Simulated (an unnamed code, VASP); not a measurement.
**GaP in VASP and in the unnamed code**

INCAR

```
ALGO = Normal
EDIFF = 1E-6
EDIFFG = -0.01
ENCUT = 600
GGA = RP
IBRION = 2
ISIF = 3
ISMEAR = -1
IVDW = 13
LASPH = T
LCHARG = F
LREAL = F
LWAVE = F
NELM = 60
NSW = 60
PREC = Accurate
SIGMA = 0.05
```

KPOINTS

```
k-points
0
Gamma
  8 8 8
```

File POSCAR:

```
GaP
1.0
    0.0000000000      2.7252500000      2.7252500000
    2.7252500000      0.0000000000      2.7252500000
    2.7252500000      2.7252500000      0.0000000000
Ga P
1 1
Direct
    0.0000000000      0.0000000000      0.0000000000
    0.7500000000      0.7500000000      0.7500000000
```

The input input.yaml:

```yaml
crystal:
  lattice:
    - [0.0, 2.72525, 2.72525]
    - [2.72525, 0.0, 2.72525]
    - [2.72525, 2.72525, 0.0]
  atoms:
    - { symbol: Ga, position: [0.0, 0.0, 0.0] }
    - { symbol: P, position: [0.75, 0.75, 0.75] }
hamiltonian:
  xc: rpbe
  pseudopotentials: { kind: paw }
  dispersion: d4
kpoints:
  mp_grid: { grid: [8, 8, 8] }
scf:
  occupations: { method: fermi_dirac, width: 0.05 }
output:
  forces: true
  stress: true
relax:
  f_tol: 0.01
  max_steps: 40
  cell: { stress_tol: 0.05 }
```

Alike in both runs: task relaxation of cell and atoms; functional RPBE; dispersion D4; k mesh 8 × 8 × 8; occupations fermi-dirac, width 0.05 eV; no spin polarisation.

```csv
,VASP,unnamed code
version,VASP 6.6.1,unnamed code
potentials or method,"VASP PAW PBE potentials, release 64 (Ga_d, P)",unnamed-code PAW
plane-wave cutoff (eV),600,420
valence electrons in the cell,18,18
```

```csv
,VASP,unnamed code,unnamed code less VASP
relaxed volume (Å³/atom),19.65,19.67,+0.024
relaxed cell length with the largest relative difference (Å),3.816,3.817,+0.0016
energy change over the relaxation (meV/atom),-5,-4,+0.5
```

Caveats: the PAW data sets were made with another functional, which shifts forces and pressure a little (VASP); the plane-wave basis is chosen anew once the cell has moved, so the energies of steps on either side of that aren't comparable (unnamed code); the PAW data sets come from PBE, with cores solved anew for the run's functional, which leaves a small shift of forces and pressure (unnamed code). A k mesh can miss the band edges.

How long it took:

|  | VASP | unnamed code |
| --- | --- | --- |
| wall time | not given | 22 s |
| run on | 1 core | 2 threads |
| processor | Intel Xeon Platinum 8488C (Sapphire Rapids) | Intel Xeon at 2.5 GHz (Skylake/Cascade Lake) |
| launch command | `mpirun -np 1 vasp_std > vasp.out` | `dft run input.yaml --threads 2 --pin off --max-ram 5632MiB --backend cpu --events-out ev --progress --plain --runs-dir out` |

Each run was timed once on a shared host, so it is rough. The unnamed code's time covers its whole relaxation, of 4 steps. The unnamed code was a development build. These times show the scale of the cost.
